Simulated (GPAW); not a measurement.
# TiRh (Pm-3m) in GPAW: single point with PBE

Aim: the single point of TiRh with PBE.

Everything below comes from runs of GPAW 26.7.0. Logs are shortened: lines on timing, memory, paths and dates and some standing lists are left out, and cuts for length are marked. The log counts tension as positive stress, the text compression.

### Step 1. Starting point

The structure is cubic, space group Pm-3m (No. 221). The conventional cell has a = 3.115 Å, b = 3.115 Å, c = 3.115 Å, α = 90.00°, β = 90.00°, γ = 90.00°. Around Rh (site symmetry m-3m) lie 8 Ti at 2.70 Å. Ti (site symmetry m-3m) has 8 Rh at 2.70 Å as nearest neighbours.

The cell comes from a database or a generator and needn't be the stable form of this composition.

### Step 2. Single point, PBE

Input file TiRh.xyz:

```xyz
2
Lattice="3.1152020000 0.0000000000 0.0000000000 0.0000000000 3.1152020000 0.0000000000 0.0000000000 0.0000000000 3.1152020000" Properties=species:S:1:pos:R:3 pbc="T T T"
Rh     0.0000000000      0.0000000000      0.0000000000
Ti     1.5576010000      1.5576010000      1.5576010000
```

Potentials or basis: GPAW PAW data sets (gpaw-data 1.2.1), pw.

Started as:

```sh
$ OMP_NUM_THREADS=1 gpaw run TiRh.xyz -p 'mode=PW(600),xc=PBE,kpts={size:(9,9,9),gamma:True},occupations={name:fermi-dirac,width:0.05},nbands=26,convergence={density:1e-05,energy:1e-05},maxiter=150,txt=gpaw.txt' --properties efs -w gs.gpw
```

The log of the run:

```text
__  _  _
 | _ |_)|_||  |
 |__||  | ||/\| - 26.7.0

Input parameters:
  mode=PW(ecut=600.0),
  convergence={'density': 1e-05, 'energy': 1e-05},
  kpts=MonkhorstPack(size=[9, 9, 9], gamma=True),
  maxiter=150,
  nbands=26,
  occupations=Occupations(name='fermi-dirac', width=0.05),
  xc=XC(name='PBE')

Diagonalizing LCAO Hamiltonian
Converting LCAO to pw mode
   .-------.
  /|       |
 * |       |
 | |  Ti   |
 | .-------.
 |/       /
 Rh------*

Atoms  # Å, Bohr magnetons
|   | symbol |        x |        y |        z |    initial magnetic moments |
|---|--------|----------|----------|----------|-----------------------------|
| 0 |     Rh | 0.000000 | 0.000000 | 0.000000 | ( 0.0000,  0.0000,  0.0000) |
| 1 |     Ti | 1.557601 | 1.557601 | 1.557601 | ( 0.0000,  0.0000,  0.0000) |

Unit cell  # Å
| periodic |        x |        y |        z |  lengths |    angles |
|----------|----------|----------|----------|----------|-----------|
|      yes | 3.115202 | 0.000000 | 0.000000 | 3.115202 | 90.000000 |
|      yes | 0.000000 | 3.115202 | 0.000000 | 3.115202 | 90.000000 |
|      yes | 0.000000 | 0.000000 | 3.115202 | 3.115202 | 90.000000 |

Number of symmetries: 48
Symmetry operations  # r_c * U_cc + t_c -> r_c
|    | kind |            matrix            |
|----|------|------------------------------|
|  0 |  E   |  1, 0, 0,  0, 1, 0,  0, 0, 1 |
|  1 |  σ   |  1, 0, 0,  0, 1, 0,  0, 0,-1 |
|  2 |  σ   |  1, 0, 0,  0, 0, 1,  0, 1, 0 |
|  3 |  C4  |  1, 0, 0,  0, 0, 1,  0,-1, 0 |
|  4 |  C4  |  1, 0, 0,  0, 0,-1,  0, 1, 0 |
|  5 |  σ   |  1, 0, 0,  0, 0,-1,  0,-1, 0 |
|  6 |  σ   |  1, 0, 0,  0,-1, 0,  0, 0, 1 |
|  7 |  C2  |  1, 0, 0,  0,-1, 0,  0, 0,-1 |
|  8 |  σ   |  0, 1, 0,  1, 0, 0,  0, 0, 1 |
|  9 |  C2  |  0, 1, 0,  1, 0, 0,  0, 0,-1 |
| 10 |  C3  |  0, 1, 0,  0, 0, 1,  1, 0, 0 |
| 11 |  S6  |  0, 1, 0,  0, 0, 1, -1, 0, 0 |
| 12 |  S6  |  0, 1, 0,  0, 0,-1,  1, 0, 0 |
| 13 |  C3  |  0, 1, 0,  0, 0,-1, -1, 0, 0 |
| 14 |  C4  |  0, 1, 0, -1, 0, 0,  0, 0, 1 |
| 15 |  S4  |  0, 1, 0, -1, 0, 0,  0, 0,-1 |
| 16 |  C3  |  0, 0, 1,  1, 0, 0,  0, 1, 0 |
| 17 |  S6  |  0, 0, 1,  1, 0, 0,  0,-1, 0 |
| 18 |  σ   |  0, 0, 1,  0, 1, 0,  1, 0, 0 |
| 19 |  C4  |  0, 0, 1,  0, 1, 0, -1, 0, 0 |
| 20 |  C2  |  0, 0, 1,  0,-1, 0,  1, 0, 0 |
| 21 |  S4  |  0, 0, 1,  0,-1, 0, -1, 0, 0 |
| 22 |  S6  |  0, 0, 1, -1, 0, 0,  0, 1, 0 |
| 23 |  C3  |  0, 0, 1, -1, 0, 0,  0,-1, 0 |
| 24 |  S6  |  0, 0,-1,  1, 0, 0,  0, 1, 0 |
| 25 |  C3  |  0, 0,-1,  1, 0, 0,  0,-1, 0 |
| 26 |  C4  |  0, 0,-1,  0, 1, 0,  1, 0, 0 |
| 27 |  σ   |  0, 0,-1,  0, 1, 0, -1, 0, 0 |
| 28 |  S4  |  0, 0,-1,  0,-1, 0,  1, 0, 0 |
| 29 |  C2  |  0, 0,-1,  0,-1, 0, -1, 0, 0 |
| 30 |  C3  |  0, 0,-1, -1, 0, 0,  0, 1, 0 |
| 31 |  S6  |  0, 0,-1, -1, 0, 0,  0,-1, 0 |
| 32 |  C4  |  0,-1, 0,  1, 0, 0,  0, 0, 1 |
| 33 |  S4  |  0,-1, 0,  1, 0, 0,  0, 0,-1 |
| 34 |  S6  |  0,-1, 0,  0, 0, 1,  1, 0, 0 |
| 35 |  C3  |  0,-1, 0,  0, 0, 1, -1, 0, 0 |
| 36 |  C3  |  0,-1, 0,  0, 0,-1,  1, 0, 0 |
| 37 |  S6  |  0,-1, 0,  0, 0,-1, -1, 0, 0 |
| 38 |  σ   |  0,-1, 0, -1, 0, 0,  0, 0, 1 |
| 39 |  C2  |  0,-1, 0, -1, 0, 0,  0, 0,-1 |
| 40 |  σ   | -1, 0, 0,  0, 1, 0,  0, 0, 1 |
| 41 |  C2  | -1, 0, 0,  0, 1, 0,  0, 0,-1 |
| 42 |  C2  | -1, 0, 0,  0, 0, 1,  0, 1, 0 |
| 43 |  S4  | -1, 0, 0,  0, 0, 1,  0,-1, 0 |
| 44 |  S4  | -1, 0, 0,  0, 0,-1,  0, 1, 0 |
| 45 |  C2  | -1, 0, 0,  0, 0,-1,  0,-1, 0 |
| 46 |  C2  | -1, 0, 0,  0,-1, 0,  0, 0, 1 |
| 47 |  i   | -1, 0, 0,  0,-1, 0,  0, 0,-1 |

BZ-sampling:
  Number of BZ points: 729
  Number of IBZ points: 35

  Monkhorst-Pack size: [9, 9, 9]
  Monkhorst-Pack shift: [0, 0, 0]

K-points  # in reciprocal-cell coordinates
|     |                                coordinates |     weight |
|-----|--------------------------------------------|------------|
|   0 | (  0.00000000,   0.00000000,   0.00000000) | 0.00137174 |
|   1 | (  0.11111111,   0.00000000,   0.00000000) | 0.00823045 |
|   2 | (  0.11111111,   0.11111111,   0.00000000) | 0.01646091 |
|   3 | (  0.11111111,   0.11111111,   0.11111111) | 0.01097394 |
|   4 | (  0.22222222,   0.00000000,   0.00000000) | 0.00823045 |
|   5 | (  0.22222222,   0.11111111,   0.00000000) | 0.03292181 |
|   6 | (  0.22222222,   0.11111111,   0.11111111) | 0.03292181 |
|   7 | (  0.22222222,   0.22222222,   0.00000000) | 0.01646091 |
|   8 | (  0.22222222,   0.22222222,   0.11111111) | 0.03292181 |
|   9 | (  0.22222222,   0.22222222,   0.22222222) | 0.01097394 |
| ... |                                            |            |
|  34 | (  0.44444444,   0.44444444,   0.44444444) | 0.01097394 |

Plane wave coefficients: 1021
Cutoff: 600.0 eV

Spin-components: 1 (collinear spins)
Bands:           26
Projectors:      12
Spin-degeneracy: 2
Datatype:        complex128

Parallelization:
  kpt:    1
  domain: 1
  band:   1

Density:
  Valence electrons: 27.0
  Components: 1
  Grid points: [18 18 18]
  Charge: 0.0  # |e|

Potential:
  Grid points: [18 18 18]

species:
  Rh:
    name:    Rhodium
    Z:       45.0
    valence: 15
    core:    30
    charge:  0.0  # [|e|]
    compensation charges:
      type: gauss
      rc: 0.38  # [Å]
      lmax: 2
    cutoffs:
      filter: 2.48  # [Å]
      core: 2.35  # [Å]
    projectors
    | kind |    occ | energy [eV] | rcut [Å] |
    |------|--------|-------------|----------|
    |   5s |  1.000 |      -4.297 |    1.270 |
    |   4p |  6.000 |     -50.429 |    1.381 |
    |   5p |  0.000 |      -0.852 |    1.381 |
    |   4d |  8.000 |      -5.942 |    1.244 |
    |    s |        |      22.915 |    1.270 |
    |    d |        |      21.270 |    1.244 |

    Using partial waves for Rh as LCAO basis

  Ti:
    name:    Titanium
    Z:       22.0
    valence: 12
    core:    10
    charge:  0.0  # [|e|]
    compensation charges:
      type: gauss
      rc: 0.38  # [Å]
      lmax: 2
    cutoffs:
      filter: 2.23  # [Å]
      core: 1.02  # [Å]
    projectors
    | kind |    occ | energy [eV] | rcut [Å] |
    |------|--------|-------------|----------|
    |   3s |  2.000 |     -62.623 |    1.270 |
    |   4s |  2.000 |      -4.466 |    1.270 |
    |   3p |  6.000 |     -38.862 |    1.058 |
    |   4p |  0.000 |      -1.466 |    1.058 |
    |   3d |  2.000 |      -4.258 |    1.058 |
    |    d |        |      22.953 |    1.058 |

    Using partial waves for Ti as LCAO basis

Reference energy: -153358.661282  # eV

eigensolver:
  PPCG
  Converge bands: occupied
  niter=2

density mixing:
  MSR1-Mixer
  Pratt-step length: 0.05
  Maximum mixing coefficient: 0.75
  Old densities: 10
  SVD Regularization: 0.005
  Good broyden scale: 1.0
  Trust region scale: 1.0
  Backstep threshold: 4.0
  History deletion threshold: 6.0
  Fourier metric: weight=20.0, sigma=0.015

occupation numbers:
  Fermi-Dirac:
    width: 0.0500  # eV

poisson solver:
  ecut: 4800.0  # eV

xc functional:
  name: PBE with 2 nearest neighbor stencil

convergence criteria:
- Maximum integral of absolute [dens]ity change: 1e-05 electrons / valence electron
- Maximum [total energy] change in last 3 cyles: 1e-05 eV / valence electron
- Maximum integral of absolute [eigenst]ate change: 4e-08 eV^2 / valence electron
maximum number of iterations: 150

SCF iterations
|iter     | |      energy | eigst |  dens |
|---------|-|-------------|-------|-------|
|iter:   1| |  -16.591943 | +0.13 |       |
|iter:   2| |  -16.157550 | -2.36 | -1.08 |
|iter:   3| |  -15.619811 | -2.16 | -1.17 |
|iter:   4| |  -15.411110 | -2.11 | -1.42 |
|iter:   5| |  -15.410152 | -3.70 | -2.08 |
|iter:   6| |  -15.411502 | -3.14 | -2.24 |
|iter:   7| |  -15.411575 | -5.52 | -3.25 |
|iter:   8| |  -15.411571c| -5.65 | -3.49 |
|iter:   9| |  -15.411569c| -7.47c| -4.23 |
|iter:  10| |  -15.411565c| -7.87c| -4.50 |
|iter:  11| |  -15.411566c| -8.04c| -5.13c|

Converged in 11 steps
Energy contributions relative to reference atoms: (reference = -153358.661282)

Energy contributions:
  Kinetic:           1.704688
  Coulomb:          -5.213962
  Zero:              0.028811
  External:          0.000000
  Xc:              -11.916469
  Entropy:          -0.029268
  Spinorbit:         0.000000
  ----------------------------
  Free energy:     -15.426200
  Extrapolated:    -15.411566

dipole moment: (-9.392051, -9.392051, -9.392051)  # |e|*Ang

Fermi level: 10.768
Eigenvalues  # (at kpt = [0.000, 0.000, 0.000])
| band index |      eig [eV] | occ [0-2] |
|------------|---------------|-----------|
|          0 |       -46.834 |     2.000 |
|        ... |               |           |
|          5 |       -22.985 |     2.000 |
|          6 |       -22.985 |     2.000 |
|          7 |         3.284 |     2.000 |
|          8 |         5.631 |     2.000 |
|          9 |         5.631 |     2.000 |
|         10 |         8.430 |     2.000 |
[... 8 lines left out ...]
|         19 |        19.307 |     0.000 |
|         20 |        19.307 |     0.000 |
|        ... |               |           |
|         25 |        29.390 |     0.000 |

No gap
No difference between direct/indirect transitions

Forces  # eV/Ang
|        x |        y |       z |
|----------|----------|---------|
|  0.00000 | -0.00000 | 0.00000 |  # Rh   0
| -0.00000 |  0.00000 | 0.00000 |  # Ti   1

Stress tensor  # eV/Ang^3
|        x |        y |        z |
|----------|----------|----------|
| 0.001504 | 0.000000 | 0.000000 |
| 0.000000 | 0.001504 | 0.000000 |
| 0.000000 | 0.000000 | 0.001504 |

# Writing to gs.gpw (mode='')
```

Wall time 22 s (1 thread of Arm Neoverse V1, shared host); peak memory 0.16 GiB.

Results:

- Free energy: -15.4262 eV
- Pressure: -0.2 GPa
- Band gap on the k mesh: none (metal or under the smearing width)
